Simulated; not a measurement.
LuTe, DFT, r2SCAN, all-electron PAW with datasets made for the crystal, scalar-relativistic, run on 1 thread of Arm Neoverse V1 on a shared host.

The cell is the one relaxed in the Materials Project (mp-1254), not relaxed further here; entries there can be hypothetical. The listed cell was then made from it by scaling, straining or moving an atom.

Command: `dft run input.yaml --threads 1 --pin off --max-ram 2048MiB --backend cpu --events-out ev --progress --plain --runs-dir out`

```yaml
crystal:
  lattice:
    - [0.0, 2.9460480619, 2.9460480619]
    - [2.9460480619, 0.0, 2.9460480619]
    - [2.9460480619, 2.9460480619, 0.0]
  atoms:
    - { symbol: Lu, position: [0.0, 0.0, 0.0] }
    - { symbol: Te, position: [0.5, 0.5, 0.5] }
kpoints:
  mp_grid: { grid: [12, 12, 12] }
scf:
  occupations: { method: fermi_dirac, width: 0.08 }
hamiltonian:
  xc: r2scan
  pseudopotentials: { kind: all_electron, datasets: crystal }
output:
  forces: true
  stress: true
  eigenvalues: true
  efg: { contact_densities: true }
```

(1) How large is the problem that the program sets up?

(2) About how long does it take?

(3) And the same cell and mesh by all-electron LAPW, asked for forces, stress, eigenvalues, on the same hardware?

(4) And the same cell and mesh by PAW (frozen-core files), asked for forces, stress, eigenvalues, efg, on the same hardware?

Answers

(1) 72 irreducible k-points, 725 plane waves at Γ, 27 bands.

(2) 54 s of wall time for 13 SCF iterations. Times on shared machines scatter by tens of per cent.

(3) 39 s.

(4) 23 s.
